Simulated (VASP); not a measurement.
YSb:

```xyz
2
Lattice="0.0000 3.0950 3.0950 3.0950 0.0000 3.0950 3.0950 3.0950 0.0000" Properties=species:S:1:pos:R:3 pbc="T T T"
Sb    0.0000    0.0000    0.0000
Y     3.0950    3.0950    3.0950
```

* Program: VASP 6.6.1
* Task: relaxation of cell and atoms
* Functional: PBEsol
* Dispersion: D3
* Potentials or basis: VASP PAW PBE potentials, release 64 (Sb, Y_sv)
* Cutoff: 600 eV
* k mesh: 8 × 8 × 8
* Occupations: fermi-dirac, width 0.05 eV
* Spin: no spin polarisation

At the start: pressure -3.0 GPa; volume 29.65 Å³/atom.

Problem. Where does the relaxation end?

Solution. Over 3 steps the energy falls by 14.3 meV/atom and the volume is 28.20 Å³/atom (-4.9 %); space group Fm-3m (No. 225, to 0.05 Å).

The path:
```
step  energy change (eV)  largest force (eV/Å)  pressure (GPa)  volume (Å³)
   1              0.0000                0.0000           -3.03        59.29
   2             -0.0164                0.0000            2.26        54.61
   3             -0.0286                0.0000           -0.01        56.39
```

Final structure:
```
CELL_PARAMETERS angstrom
0.00000 3.04369 3.04369
3.04369 0.00000 3.04369
3.04369 3.04369 0.00000
ATOMIC_POSITIONS crystal
Sb 0.00000 0.00000 0.00000
Y 0.50000 0.50000 0.50000
```

Caveat: the PAW data sets were made with another functional, which shifts forces and pressure a little; pairwise dispersion overbinds metals, which lowers pressure and volume.

The PBEsol+D3 cell relaxation behind this (2 atoms in its input) took 2.4 min (wall time) on one MPI rank of Intel Xeon Platinum 8259CL (Skylake/Cascade Lake). The command was `mpirun -np 1 vasp_std > vasp.out`. The host was shared with other jobs.
